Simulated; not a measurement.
Input of a run:

input.yaml

```yaml
crystal:
  lattice:
    - [4.61507137, 0.0, 0.0]
    - [0.0, 2.9551944, 0.0]
    - [0.0, 0.0, 4.947513]
  atoms:
    - { symbol: Au, position: [0.75, 0.5, 0.67588952] }
    - { symbol: Au, position: [0.25, 0.5, 0.32411048] }
    - { symbol: Ti, position: [0.75, 0.0, 0.17980949] }
    - { symbol: Ti, position: [0.25, 0.0, 0.82019051] }
hamiltonian:
  xc: r2scan
  pseudopotentials: { kind: paw }
kpoints:
  mp_grid: { grid: [4, 5, 3] }
scf:
  occupations: { method: fermi_dirac, width: 0.05 }
  n_extra_bands: 10
output:
  forces: true
  stress: true
  eigenvalues: true
  dos: { projected: true, de: 0.05, nscf_kmesh: { grid: [6, 8, 5] } }
  write_density: true
  write_potential: true
  elf: true
  volumetric_format: npy
```

Potentials or basis: built-in PAW.

The run is started by

```bash
$ dft run input.yaml --threads 2 --pin off --max-ram 5632MiB --backend cpu --events-out ev --progress --plain --runs-dir out
```

Task: Estimate the band gap on the k mesh.

Result: None (metal or under the smearing width).

Task: What does it give for the density of states at the Fermi level?

Result: 7.88 states/eV per cell.

Stress tensor (GPa, compression positive):
```
-2.01  0.00  0.00
 0.00 -1.91  0.00
 0.00  0.00 -2.04
```

Caveat: the k mesh is coarse (spacing up to 0.43 Å⁻¹), so the values aren't converged; the PAW data sets come from PBE, with cores solved anew for the run's functional, which leaves a small shift of forces and pressure; the density of states is complete only up to the lowest level of the last band computed. Spin-orbit coupling is left out, which matters for the levels of Au.

The run behind this (4 atoms in its input) took 8.7 s on 2 threads of Intel Xeon Platinum 8259CL (Skylake/Cascade Lake), with a peak memory of 0.6 GiB. The host was shared, so the time is rough. The program was a development build.
